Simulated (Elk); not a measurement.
The system is GaAs.

```xyz
2
Lattice="0.0000 2.8268 2.8268 2.8268 0.0000 2.8268 2.8268 2.8268 0.0000" Properties=species:S:1:pos:R:3 pbc="T T T"
As    4.2403    4.2403    4.2403
Ga    0.0000    0.0000    0.0000
```

Base run:

- Program: Elk 11.2.3 (patched build)
- Functional: PBEsol
- Potentials or basis: APW+lo
- rgkmax: 8
- k mesh: 8 × 8 × 8
- Occupations: fermi-dirac, width 0.05 eV
- Spin: no spin polarisation

Its results: band gap on the k mesh 0.44 eV, direct.

Problem. The run is repeated on the same cell with these changes: functional from PBEsol to LDA. What comes out?

Solution. Band gap on the k mesh 0.28 eV, direct.

Not every run made on this cell is shown here.

Time and hardware: of two timed runs behind this (inputs of 2 atoms), the shorter needed 13 s of wall time and the longer 17 s, on 4 threads of Arm Neoverse V1 or Arm Neoverse V2. The hosts were shared with other jobs, which can slow a run.
